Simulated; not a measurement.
The system is PIr2.

```xyz
3
Lattice="0.0000 2.7675 2.7675 2.7675 0.0000 2.7675 2.7675 2.7675 0.0000" Properties=species:S:1:pos:R:3 pbc="T T T"
Ir    4.1513    4.1513    4.1513
Ir    1.3838    1.3838    1.3838
P     0.0000    0.0000    0.0000
```

* Program: an electronic-structure code
* Task: relaxation of cell and atoms
* Functional: PBE
* Potentials or basis: built-in PAW
* Cutoff: 420 eV (not typed: the program's choice for these potentials)
* k mesh: 8 × 8 × 8
* Occupations: fermi-dirac, width 0.05 eV
* Spin: no spin polarisation

At the start: volume 14.13 Å³/atom.

Question: Where does the relaxation end?

Answer: It ends after 5 steps and the volume is 14.53 Å³/atom (+2.8 %); space group Fm-3m (No. 225, to 0.05 Å).

Step by step:
| step | energy change (eV) | largest force (eV/Å) | volume (Å³) |
| --- | --- | --- | --- |
| 1 | 0.0000 | 0.0000 | 42.39 |
| 2 | -0.0262 | 0.0000 | 43.98 |
| 3 | -0.0293 | 0.0000 | 43.61 |
| 4 | -0.0294 | 0.0000 | 43.59 |
| 5 | -0.0298 | 0.0000 | 43.59 |

Final structure:
```
Ir P
1.0
     0.00000    2.79327    2.79327
     2.79327    0.00000    2.79327
     2.79327    2.79327    0.00000
Ir P
2 1
Direct
  0.75000 0.75000 0.75000
  0.25000 0.25000 0.25000
  0.00000 0.00000 0.00000
```

Caveat: the plane-wave basis is chosen anew once the cell has moved, so the energies of steps on either side of that aren't comparable.

Cost: the PBE cell relaxation behind this (3 atoms in its input) took 2.6 s on 2 threads of Intel Xeon 6975P-C (Granite Rapids), with a peak memory of 0.37 GiB. Command: `dft run input.yaml --threads 2 --pin off --max-ram 5632MiB --backend cpu --events-out ev --progress --plain --runs-dir out`. The host was shared with other jobs. The program was a development build.
